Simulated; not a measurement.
Runs of the program on I. It takes space group Fmmm (No. 69, orthorhombic). The conventional cell has a = 4.384 Å, b = 4.731 Å, c = 7.820 Å, α = 90.00°, β = 90.00°, γ = 90.00°. Around I (site symmetry mmm) lie 4 I at 3.23 Å.

| task | level | cell | k mesh | cutoff (eV) | points for each segment of the path | mesh quality | gap on the mesh (eV) | pressure (GPa) | relaxed volume (Å³/atom) |
| --- | --- | --- | --- | --- | --- | --- | --- | --- | --- |
| relaxation of cell and atoms | HSEsol | relaxed | 5 × 5 × 5 | 420 | - | coarse | none | 0.0 | 37.79 |
| relaxation of cell and atoms | B3LYP | relaxed | 5 × 5 × 5 | 420 | - | coarse | none | 0.0 | 62.86 |
| band structure | r2SCAN | as given | 9 × 9 × 9 | 500 | 14 | not flagged | none | 0.0 | - |
| relaxation of cell and atoms | BLYP+D3(BJ) | relaxed | 9 × 9 × 9 | 420 | - | not flagged | - | 0.0 | (a) |
| band structure | revPBE | as given | 9 × 9 × 9 | 420 | 14 | not flagged | none | 1.5 | - |

Alike in all rows: potentials or basis built-in PAW; no spin polarisation; smearing fermi-dirac 0.05 eV.

**Question.** Estimate the missing entries.

**Answer.** (a) 37.52.

Caveats: some runs use coarse meshes; the PAW data sets come from PBE, with cores solved anew for the run's functional, which leaves a small shift of forces and pressure; an odd number of electrons without spin polarisation forces a metal (some runs); a magnetic or distorted state may lie lower (some runs); the plane-wave basis is chosen anew once the cell has moved, so the energies of steps on either side of that aren't comparable (some runs); spin-orbit coupling is left out, which moves the levels of the heavy elements (some runs); the volume moved by over 15 % (some runs).

A k mesh can miss the band edges, and the runs leave out spin-orbit coupling on I.

A gap of «none» marks a metal or a gap under the smearing width.

Runs at the PBE level aren't shown here.

Wall time of the runs: revPBE band structure, 3 s; r2SCAN band structure, 10 s; BLYP+D3(BJ) cell relaxation, 12 s; HSEsol cell relaxation, 2.8 min; B3LYP cell relaxation, 15 min. They ran on 2 threads of Intel Xeon at 2.7 GHz. Launch command: `dft run input.yaml --threads 2 --pin off --max-ram 5632MiB --backend cpu --events-out ev --progress --plain --runs-dir out`. This isn't a like-for-like benchmark. The hosts were shared, and the program was a development build.
